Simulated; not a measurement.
# What is wrong with this input? (Ti2C)

Intended: Ti2C, PBEsol, plane waves and PAW. The input:

```yaml
crystal:
  lattice:
    - [1.540698181, 0.8895225095, 4.8137698526]
    - [-1.540698181, 0.8895225095, 4.8137698526]
    - [0.0, -1.779045019, 4.8137698526]
  atoms:
    - { symbol: Ti, position: [0.24549783, 0.24549783, 0.24549783] }
    - { symbol: Ti, position: [0.75450217, 0.75450217, 0.75450217] }
    - { symbol: C, position: [0.5, 0.5, 0.5] }
basis:
  ecutwfc: 420
kpoints:
  mp_grid: { grid: [18, 18, 18] }
hamiltonian:
  xc: pbesol
scf:
  occupations: { method: gaussian, width: 0.1 }
  max_iter: 2
output:
  forces: true
  stress: true
  eigenvalues: true
```

Command:

```bash
dft run input.yaml --threads 1 --pin off --max-ram 2560MiB --backend cpu --events-out ev --progress --plain --runs-dir out
```

From the log (HF is the Harris–Foulkes energy, dr2 the density residual in eV):

```text
basis.fft_grid_basis auto: the FFT boxes are laid along the combinations [[1, 0, -1], [0, 1, -1], [0, 0, 1]] of the cell's own vectors, 3.081, 3.081 and 5.132 Å long. The dense box has 24×24×36 points. Along the cell's own vectors, as sized, it would have 36×36×36, 2.25 times as many. Of the 12 symmetry operations that the crystal satisfies within crystal.symmetry.tolerance (time reversal apart …
Pseudopotential: Ti, paw, valence charge 12, recommended cutoff 420 eV (normal)
Pseudopotential: C, paw, valence charge 4, recommended cutoff 420 eV (normal)
Crystal: 3 atoms, lattice volume = 39.583 Å³
Basis set: ecut = 420 eV, 785 PW (Γ), FFT grids on a1−a3, a2−a3, a3, exchange–correlation on 48×48×72 points (8 copies of the dense FFT grid, shifted against one another)
Bands: 18, of which v1, the nominal top of the filled ones, is band 14 counted from 1 (13 counted from 0)
Symmetry: 12 space group operations
Space group: R-3m (ITA 166), of the structure as read, at distance tolerance 3.4e-5 Å
k-points: 580 of 5832
PAW frozen core: Ti, regenerated for the run's functional, and the local potential with it (the file was generated under x = pbe(κ = 0.804, μ = 0.2195), c = pbe(β = 0.0667))
PAW frozen core: C, regenerated for the run's functional, and the local potential with it (the file was generated under x = pbe(κ = 0.804, μ = 0.2195), c = pbe(β = 0.0667))
Initial density: superposition of atomic densities, corrected by the library's trained network
SCF iter   1: HF=-5196.603720 eV  Δρ=8.94e-3  dr2=2.68e-2
SCF iter   2: HF=-5196.597201 eV  Δρ=4.66e-3  dr2=1.00e-2
Error: did not converge after 2 iterations: dr2 = 1.00e-2 (threshold 1.00e-7), under the density mixer `msr1`, which `scf.mixing.algorithm: auto` chose by the deck's other keys (type `scf.mixing.algorithm: msr1` to keep it); raise `scf.max_iter`, which need not help a stalled SCF …
```

**Question.** What is wrong, and how is it cured?

**Answer.** The fault is too few SCF iterations allowed. The limit came before the density residual met its threshold. The cure is a higher or no limit.

Fix:

```diff
 scf:
-  max_iter: 2
```

The mended run converges, with no gap, a pressure of -4.69 GPa.

Time of the mended run: 24 s on 1 thread of Arm Neoverse V1, with other jobs on the host, peak memory 0.57 GiB.